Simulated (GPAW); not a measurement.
# BAs (F-43m) in GPAW: further runs

The runs below take BAs through relaxation of cell and atoms, with PBEsol.

All numbers are computed with GPAW 26.7.0; they aren't measurements. Logs are shortened: lines on timing, memory, paths and dates and some standing lists are left out, and cuts for length are marked. The log counts tension as positive stress, the text compression.

**1. The crystal as given**

Symmetry: F-43m, No. 216, cubic system. Conventional cell: a = 4.777 Å, b = 4.777 Å, c = 4.777 Å, α = 90.00°, β = 90.00°, γ = 90.00°. As (site symmetry -43m) is surrounded by 4 B at 2.07 Å. Around B (site symmetry -43m) lie 4 As at 2.07 Å.

**2. Relaxation of cell and atoms, PBEsol, target pressure 20 GPa, at which the enthalpy is minimised**

File run.py:

```python
from ase import Atoms
from ase.filters import FrechetCellFilter
from ase.io import write
from ase.optimize import BFGS
from ase.units import GPa
from gpaw import GPAW, PW, setup_paths

setup_paths.insert(0, '.')

atoms = Atoms(['As', 'B'],
              cell=[[0.0, 2.3885, 2.3885],
                    [2.3885, 0.0, 2.3885],
                    [2.3885, 2.3885, 0.0]],
              scaled_positions=[[0.75, 0.75, 0.75],
                                [0.0, 0.0, 0.0]],
              pbc=True)

calc = GPAW(mode=PW(800),
            xc='PBEsol',
            kpts={'size': (10, 10, 10), 'gamma': True},
            occupations={'name': 'fermi-dirac', 'width': 0.05},
            nbands=11,
            convergence={'density': 1e-05, 'forces': 0.0001},
            maxiter=150,
            txt='gpaw.txt')
atoms.calc = calc
opt = BFGS(FrechetCellFilter(atoms, scalar_pressure=20 * GPa), trajectory='relax.traj', logfile='-')
done = opt.run(fmax=0.02, steps=60)
calc.write('gs.gpw')
write('result.traj', atoms)
print('Converged:', done)
print('Cell:', atoms.cell.cellpar().round(4))
print('Volume:', round(atoms.get_volume(), 4))
print(atoms.get_scaled_positions().round(5))
```

Potentials or basis: PAW data sets generated in the run's folder for this functional, pw.

Started as:

```
$ gpaw-setup -f PBEsol As B
$ OMP_NUM_THREADS=1 python run.py
```

gpaw.txt:

```text
__  _  _
 | _ |_)|_||  |
 |__||  | ||/\| - 26.7.0

Input parameters:
  mode=PW(ecut=800.0),
  convergence={'density': 1e-05, 'forces': 0.0001},
  kpts=MonkhorstPack(size=(10, 10, 10), gamma=True),
  maxiter=150,
  nbands=11,
  occupations=Occupations(name='fermi-dirac', width=0.05),
  xc=XC(name='PBEsol')

Diagonalizing LCAO Hamiltonian
Converting LCAO to pw mode

                   As

       B

Atoms  # Å, Bohr magnetons
|   | symbol |        x |        y |        z |    initial magnetic moments |
|---|--------|----------|----------|----------|-----------------------------|
| 0 |     As | 3.582750 | 3.582750 | 3.582750 | ( 0.0000,  0.0000,  0.0000) |
| 1 |      B | 0.000000 | 0.000000 | 0.000000 | ( 0.0000,  0.0000,  0.0000) |

Unit cell  # Å
| periodic |        x |        y |        z |  lengths |    angles |
|----------|----------|----------|----------|----------|-----------|
|      yes | 0.000000 | 2.388500 | 2.388500 | 3.377849 | 60.000000 |
|      yes | 2.388500 | 0.000000 | 2.388500 | 3.377849 | 60.000000 |
|      yes | 2.388500 | 2.388500 | 0.000000 | 3.377849 | 60.000000 |

Number of symmetries: 24
Symmetry operations  # r_c * U_cc + t_c -> r_c
|    | kind |            matrix            |
|----|------|------------------------------|
|  0 |  E   |  1, 0, 0,  0, 1, 0,  0, 0, 1 |
|  1 |  σ   |  1, 0, 0,  0, 0, 1,  0, 1, 0 |
|  2 |  σ   |  1, 0,-1,  0, 1,-1,  0, 0,-1 |
|  3 |  C3  |  1, 0,-1,  0, 0,-1,  0, 1,-1 |
|  4 |  C3  |  1,-1, 0,  0,-1, 1,  0,-1, 0 |
|  5 |  σ   |  1,-1, 0,  0,-1, 0,  0,-1, 1 |
|  6 |  σ   |  0, 1, 0,  1, 0, 0,  0, 0, 1 |
|  7 |  C3  |  0, 1, 0,  0, 0, 1,  1, 0, 0 |
|  8 |  C2  |  0, 1,-1,  1, 0,-1,  0, 0,-1 |
|  9 |  S4  |  0, 1,-1,  0, 0,-1,  1, 0,-1 |
| 10 |  C3  |  0, 0, 1,  1, 0, 0,  0, 1, 0 |
| 11 |  σ   |  0, 0, 1,  0, 1, 0,  1, 0, 0 |
| 12 |  S4  |  0, 0,-1,  1, 0,-1,  0, 1,-1 |
| 13 |  C3  |  0, 0,-1,  0, 1,-1,  1, 0,-1 |
[... 143 lines left out ...]
SCF iterations
|iter     | |      energy | eigst |  dens |force |
|---------|-|-------------|-------|-------|------|
|iter:   1| |  -12.845653 | -0.27 |       |      |
|iter:   2| |  -12.730303 | -2.33 | -0.73 |      |
|iter:   3| |  -12.264043 | -1.76 | -0.77 |      |
|iter:   4| |  -12.259046 | -3.20 | -1.47 |      |
|iter:   5| |  -12.259039 | -4.15 | -1.93 |      |
|iter:   6| |  -12.259053c| -5.57 | -2.68 |      |
|iter:   7| |  -12.259054c| -7.35 | -3.72 |      |
|iter:   8| |  -12.259054c| -7.75c| -4.21 |      |
|iter:   9| |  -12.259054c| -8.79c| -5.51c|      |
|iter:  10| |  -12.259054c| -9.80c| -6.06c|-15.86c|

Converged in 10 steps
Energy contributions relative to reference atoms: (reference = -62125.300425)

Energy contributions:
  Kinetic:          19.921948
  Coulomb:         -17.717871
  Zero:             -0.005594
  External:          0.000000
  Xc:              -14.457537
  Entropy:          -0.000000
  Spinorbit:         0.000000
  ----------------------------
  Free energy:     -12.259054
  Extrapolated:    -12.259054
[... 19 lines left out ...]
Gap: 1.084 eV
Transition (v -> c):
  (s=0, k=0, n=3, [0.00, 0.00, 0.00]) -> (s=0, k=24, n=4, [0.40, 0.40, 0.00])
Direct/indirect transitions are different
Direct gap: 3.258 eV
Transition at: (s=0, k=0, n=3, [0.00, 0.00, 0.00])

Stress tensor  # eV/Ang^3
|         x |        y |         z |
|-----------|----------|-----------|
|  0.001749 | 0.000000 | -0.000000 |
|  0.000000 | 0.001749 |  0.000000 |
| -0.000000 | 0.000000 |  0.001749 |

Forces  # eV/Ang
|        x |        y |       z |
|----------|----------|---------|
| -0.00000 | -0.00000 | 0.00000 |  # As   0
|  0.00000 |  0.00000 | 0.00000 |  # B    1

Interpolating wave functions to new cell

                   As

       B

Atoms  # Å, Bohr magnetons
|   | symbol |         x |        y |        z |    initial magnetic moments |
|---|--------|-----------|----------|----------|-----------------------------|
| 0 |     As |  3.538881 | 3.538881 | 3.538881 | ( 0.0000,  0.0000,  0.0000) |
| 1 |      B | -0.000000 | 0.000000 | 0.000000 | ( 0.0000,  0.0000,  0.0000) |

Unit cell  # Å
| periodic |        x |         y |         z |  lengths |    angles |
|----------|----------|-----------|-----------|----------|-----------|
|      yes | 0.000000 |  2.359254 |  2.359254 | 3.336489 | 60.000000 |
|      yes | 2.359254 | -0.000000 |  2.359254 | 3.336489 | 60.000000 |
|      yes | 2.359254 |  2.359254 | -0.000000 | 3.336489 | 60.000000 |

Number of symmetries: 24
Symmetry operations  # r_c * U_cc + t_c -> r_c
|    | kind |            matrix            |
|----|------|------------------------------|
|  0 |  E   |  1, 0, 0,  0, 1, 0,  0, 0, 1 |
|  1 |  σ   |  1, 0, 0,  0, 0, 1,  0, 1, 0 |
|  2 |  σ   |  1, 0,-1,  0, 1,-1,  0, 0,-1 |
|  3 |  C3  |  1, 0,-1,  0, 0,-1,  0, 1,-1 |
|  4 |  C3  |  1,-1, 0,  0,-1, 1,  0,-1, 0 |
|  5 |  σ   |  1,-1, 0,  0,-1, 0,  0,-1, 1 |
|  6 |  σ   |  0, 1, 0,  1, 0, 0,  0, 0, 1 |
|  7 |  C3  |  0, 1, 0,  0, 0, 1,  1, 0, 0 |
|  8 |  C2  |  0, 1,-1,  1, 0,-1,  0, 0,-1 |
|  9 |  S4  |  0, 1,-1,  0, 0,-1,  1, 0,-1 |
| 10 |  C3  |  0, 0, 1,  1, 0, 0,  0, 1, 0 |
| 11 |  σ   |  0, 0, 1,  0, 1, 0,  1, 0, 0 |
| 12 |  S4  |  0, 0,-1,  1, 0,-1,  0, 1,-1 |
| 13 |  C3  |  0, 0,-1,  0, 1,-1,  1, 0,-1 |
[... 143 lines left out ...]
SCF iterations
|iter     | |      energy | eigst |  dens |force |
|---------|-|-------------|-------|-------|------|
|iter:   1| |  -12.264951 | -1.39 |       |      |
|iter:   2| |  -12.262075 | -4.14 | -1.64 |      |
|iter:   3| |  -12.244172 | -3.38 | -1.67 |      |
|iter:   4| |  -12.243343 | -4.45 | -2.37 |      |
|iter:   5| |  -12.243296c| -5.69 | -2.95 |      |
|iter:   6| |  -12.243292c| -6.18 | -3.30 |      |
|iter:   7| |  -12.243292c| -7.53c| -4.43 |      |
|iter:   8| |  -12.243292c| -8.38c| -4.85 |      |
|iter:   9| |  -12.243292c| -9.59c| -6.18c|      |
|iter:  10| |  -12.243292c|-10.14c| -6.58c|-16.04c|

Converged in 10 steps
Energy contributions relative to reference atoms: (reference = -62125.300425)

Energy contributions:
  Kinetic:          24.154207
  Coulomb:         -21.122301
  Zero:             -0.007637
  External:          0.000000
  Xc:              -15.267561
  Entropy:          -0.000000
  Spinorbit:         0.000000
  ----------------------------
  Free energy:     -12.243292
  Extrapolated:    -12.243292
[... 26 lines left out ...]
Stress tensor  # eV/Ang^3
|         x |         y |         z |
|-----------|-----------|-----------|
| -0.033242 | -0.000000 | -0.000000 |
| -0.000000 | -0.033242 |  0.000000 |
| -0.000000 |  0.000000 | -0.033242 |

Forces  # eV/Ang
|        x |       y |        z |
|----------|---------|----------|
| -0.00000 | 0.00000 | -0.00000 |  # As   0
|  0.00000 | 0.00000 |  0.00000 |  # B    1

Interpolating wave functions to new cell

                  As

       B

Atoms  # Å, Bohr magnetons
|   | symbol |        x |        y |        z |    initial magnetic moments |
|---|--------|----------|----------|----------|-----------------------------|
| 0 |     As | 3.439853 | 3.439853 | 3.439853 | ( 0.0000,  0.0000,  0.0000) |
| 1 |      B | 0.000000 | 0.000000 | 0.000000 | ( 0.0000,  0.0000,  0.0000) |

Unit cell  # Å
| periodic |        x |        y |        z |  lengths |    angles |
|----------|----------|----------|----------|----------|-----------|
|      yes | 0.000000 | 2.293235 | 2.293235 | 3.243125 | 60.000000 |
|      yes | 2.293235 | 0.000000 | 2.293235 | 3.243125 | 60.000000 |
|      yes | 2.293235 | 2.293235 | 0.000000 | 3.243125 | 60.000000 |

Number of symmetries: 24
Symmetry operations  # r_c * U_cc + t_c -> r_c
|    | kind |            matrix            |
|----|------|------------------------------|
|  0 |  E   |  1, 0, 0,  0, 1, 0,  0, 0, 1 |
|  1 |  σ   |  1, 0, 0,  0, 0, 1,  0, 1, 0 |
|  2 |  σ   |  1, 0,-1,  0, 1,-1,  0, 0,-1 |
|  3 |  C3  |  1, 0,-1,  0, 0,-1,  0, 1,-1 |
|  4 |  C3  |  1,-1, 0,  0,-1, 1,  0,-1, 0 |
|  5 |  σ   |  1,-1, 0,  0,-1, 0,  0,-1, 1 |
|  6 |  σ   |  0, 1, 0,  1, 0, 0,  0, 0, 1 |
|  7 |  C3  |  0, 1, 0,  0, 0, 1,  1, 0, 0 |
|  8 |  C2  |  0, 1,-1,  1, 0,-1,  0, 0,-1 |
|  9 |  S4  |  0, 1,-1,  0, 0,-1,  1, 0,-1 |
| 10 |  C3  |  0, 0, 1,  1, 0, 0,  0, 1, 0 |
| 11 |  σ   |  0, 0, 1,  0, 1, 0,  1, 0, 0 |
| 12 |  S4  |  0, 0,-1,  1, 0,-1,  0, 1,-1 |
| 13 |  C3  |  0, 0,-1,  0, 1,-1,  1, 0,-1 |
[... 143 lines left out ...]
SCF iterations
|iter     | |      energy | eigst |  dens |force |
|---------|-|-------------|-------|-------|------|
|iter:   1| |  -12.180205 | -0.69 |       |      |
|iter:   2| |  -12.165714 | -3.50 | -1.29 |      |
|iter:   3| |  -12.072624 | -2.69 | -1.32 |      |
|iter:   4| |  -12.068162 | -3.75 | -2.02 |      |
|iter:   5| |  -12.067942 | -5.02 | -2.60 |      |
|iter:   6| |  -12.067927c| -5.52 | -2.96 |      |
|iter:   7| |  -12.067927c| -8.34c| -4.10 |      |
|iter:   8| |  -12.067927c| -8.08c| -4.52 |      |
|iter:   9| |  -12.067927c| -9.49c| -5.84c|      |
|iter:  10| |  -12.067927c|-10.15c| -6.33c|-15.69c|

Converged in 10 steps
Energy contributions relative to reference atoms: (reference = -62125.300425)

Energy contributions:
  Kinetic:          35.023119
  Coulomb:         -29.834510
  Zero:             -0.012740
  External:          0.000000
  Xc:              -17.243795
  Entropy:          -0.000001
  Spinorbit:         0.000000
  ----------------------------
  Free energy:     -12.067927
  Extrapolated:    -12.067927
[... 26 lines left out ...]
Stress tensor  # eV/Ang^3
|         x |         y |         z |
|-----------|-----------|-----------|
| -0.135713 | -0.000000 | -0.000000 |
| -0.000000 | -0.135713 | -0.000000 |
| -0.000000 | -0.000000 | -0.135713 |

Forces  # eV/Ang
|       x |       y |        z |
|---------|---------|----------|
| 0.00000 | 0.00000 | -0.00000 |  # As   0
| 0.00000 | 0.00000 |  0.00000 |  # B    1

Interpolating wave functions to new cell

                  As

       B

Atoms  # Å, Bohr magnetons
|   | symbol |        x |        y |        z |    initial magnetic moments |
|---|--------|----------|----------|----------|-----------------------------|
| 0 |     As | 3.449472 | 3.449472 | 3.449472 | ( 0.0000,  0.0000,  0.0000) |
| 1 |      B | 0.000000 | 0.000000 | 0.000000 | ( 0.0000,  0.0000,  0.0000) |

Unit cell  # Å
| periodic |        x |         y |        z |  lengths |    angles |
|----------|----------|-----------|----------|----------|-----------|
|      yes | 0.000000 |  2.299648 | 2.299648 | 3.252194 | 60.000000 |
|      yes | 2.299648 | -0.000000 | 2.299648 | 3.252194 | 60.000000 |
|      yes | 2.299648 |  2.299648 | 0.000000 | 3.252194 | 60.000000 |

Number of symmetries: 24
Symmetry operations  # r_c * U_cc + t_c -> r_c
|    | kind |            matrix            |
|----|------|------------------------------|
|  0 |  E   |  1, 0, 0,  0, 1, 0,  0, 0, 1 |
|  1 |  σ   |  1, 0, 0,  0, 0, 1,  0, 1, 0 |
|  2 |  σ   |  1, 0,-1,  0, 1,-1,  0, 0,-1 |
|  3 |  C3  |  1, 0,-1,  0, 0,-1,  0, 1,-1 |
|  4 |  C3  |  1,-1, 0,  0,-1, 1,  0,-1, 0 |
|  5 |  σ   |  1,-1, 0,  0,-1, 0,  0,-1, 1 |
|  6 |  σ   |  0, 1, 0,  1, 0, 0,  0, 0, 1 |
|  7 |  C3  |  0, 1, 0,  0, 0, 1,  1, 0, 0 |
|  8 |  C2  |  0, 1,-1,  1, 0,-1,  0, 0,-1 |
|  9 |  S4  |  0, 1,-1,  0, 0,-1,  1, 0,-1 |
| 10 |  C3  |  0, 0, 1,  1, 0, 0,  0, 1, 0 |
| 11 |  σ   |  0, 0, 1,  0, 1, 0,  1, 0, 0 |
| 12 |  S4  |  0, 0,-1,  1, 0,-1,  0, 1,-1 |
| 13 |  C3  |  0, 0,-1,  0, 1,-1,  1, 0,-1 |
[... 143 lines left out ...]
SCF iterations
|iter     | |      energy | eigst |  dens |force |
|---------|-|-------------|-------|-------|------|
|iter:   1| |  -12.095496 | -2.62 |       |      |
|iter:   2| |  -12.095357 | -5.49 | -2.30 |      |
|iter:   3| |  -12.094472c| -4.70 | -2.33 |      |
|iter:   4| |  -12.094429c| -5.77 | -3.04 |      |
|iter:   5| |  -12.094427c| -7.04 | -3.63 |      |
|iter:   6| |  -12.094427c| -7.53c| -3.99 |      |
|iter:   7| |  -12.094427c| -8.93c| -5.12c|      |
|iter:   8| |  -12.094427c| -9.80c| -5.54c|-16.10c|

Converged in 8 steps
Energy contributions relative to reference atoms: (reference = -62125.300425)

Energy contributions:
  Kinetic:          33.882182
  Coulomb:         -28.921990
  Zero:             -0.012218
  External:          0.000000
  Xc:              -17.042401
  Entropy:          -0.000001
  Spinorbit:         0.000000
  ----------------------------
  Free energy:     -12.094427
  Extrapolated:    -12.094427
[... 26 lines left out ...]
Stress tensor  # eV/Ang^3
|         x |         y |         z |
|-----------|-----------|-----------|
| -0.124132 | -0.000000 | -0.000000 |
| -0.000000 | -0.124132 | -0.000000 |
| -0.000000 | -0.000000 | -0.124132 |

Forces  # eV/Ang
|       x |        y |        z |
|---------|----------|----------|
| 0.00000 | -0.00000 | -0.00000 |  # As   0
| 0.00000 |  0.00000 | -0.00000 |  # B    1

# Writing to gs.gpw (mode='')
```

It took 1.9 min on 1 thread of Intel Xeon at 2.50GHz (Skylake/Cascade Lake), shared host; peak memory 0.2 GiB.

Results:

```yaml
Free_energy: -12.0944 eV
Relaxed_volume: 12.16 Å³/atom
Relaxed_cell: a = 3.252 Å, b = 3.252 Å, c = 3.252 Å, α = 60.00°, β = 60.00°, γ = 60.00°
Space_group_after_relaxing_to_0.05_Å: F-43m (No. 216)
Energy_change_on_relaxing_the_enthalpy_is_what_falls: +82.3 meV/atom
Ionic_steps: 4
Pressure_after_relaxing: 19.9 GPa
Band_gap_on_the_k_mesh: 0.97 eV, indirect (least direct gap 3.42 eV)
```

The path:
```csv
step,energy change (eV),largest force (eV/Å),pressure (GPa),volume (Å³)
1,0.0000,0.0000,-0.28,27.25
2,0.0158,0.0000,5.33,26.26
3,0.1911,0.0000,21.74,24.12
4,0.1646,0.0000,19.89,24.32
```

Final structure:
```
As B
1.0
     0.00000    2.29965    2.29965
     2.29965    0.00000    2.29965
     2.29965    2.29965    0.00000
As B
1 1
Direct
  0.75000 0.75000 0.75000
  0.00000 0.00000 0.00000
```

Caveat: the real-space grid changes only in steps as the cell moves. As with any semilocal functional, this PBEsol gap is likely too small.

**3. Relaxation of cell and atoms, PBEsol, target pressure 30 GPa, at which the enthalpy is minimised**

run.py, as its differences from that of step 2:

```diff
@@ -26,3 +26,3 @@
 atoms.calc = calc
-opt = BFGS(FrechetCellFilter(atoms, scalar_pressure=20 * GPa), trajectory='relax.traj', logfile='-')
+opt = BFGS(FrechetCellFilter(atoms, scalar_pressure=30 * GPa), trajectory='relax.traj', logfile='-')
 done = opt.run(fmax=0.02, steps=60)
```

Potentials or basis: PAW data sets generated in the run's folder for this functional, pw.

Started as:

```
$ gpaw-setup -f PBEsol As B
$ OMP_NUM_THREADS=1 python run.py
```

Run time: 2 min. Hardware: 1 thread of Intel Xeon at 2.50GHz (Skylake/Cascade Lake), shared host; peak memory 0.19 GiB.

The run converged. Its results:

| Property | Result |
| --- | --- |
| Free energy | -11.9402 eV |
| Relaxed volume | 11.66 Å³/atom |
| Relaxed cell | a = 3.207 Å, b = 3.207 Å, c = 3.207 Å, α = 60.00°, β = 60.00°, γ = 60.00° |
| Space group after relaxing (to 0.05 Å) | F-43m (No. 216) |
| Energy change on relaxing (the enthalpy is what falls) | +159.4 meV/atom |
| Ionic steps | 4 |
| Pressure after relaxing | 29.7 GPa |
| Band gap on the k mesh | 0.92 eV, indirect (least direct gap 3.48 eV) |

The path:
| step | energy change (eV) | largest force (eV/Å) | pressure (GPa) | volume (Å³) |
| --- | --- | --- | --- | --- |
| 1 | 0.0000 | 0.0000 | -0.28 | 27.25 |
| 2 | 0.0364 | 0.0000 | 8.41 | 25.79 |
| 3 | 0.3835 | 0.0000 | 33.40 | 23.00 |
| 4 | 0.3189 | 0.0000 | 29.74 | 23.33 |

Final structure:
```
CELL_PARAMETERS angstrom
0.00000 2.26778 2.26778
2.26778 0.00000 2.26778
2.26778 2.26778 0.00000
ATOMIC_POSITIONS crystal
As 0.75000 0.75000 0.75000
B 0.00000 0.00000 0.00000
```

Levels at points of the mesh, in eV from the valence-band top:
| k point | band 1 | band 2 | band 3 | band 4 | band 5 | band 6 | band 7 |
| --- | --- | --- | --- | --- | --- | --- | --- |
| (0.00, 0.00, 0.00) | -16.95 | 0.00 | 0.00 | 0.00 | 3.48 | 3.48 | 3.48 |
| (0.50, 0.50, 0.00) | -11.90 | -9.45 | -4.78 | -4.78 | 1.13 | 1.17 | 12.96 |
| (0.50, 0.50, 0.50) | -13.46 | -10.05 | -2.10 | -2.10 | 3.66 | 4.92 | 4.92 |

Caveat: the real-space grid changes only in steps as the cell moves.
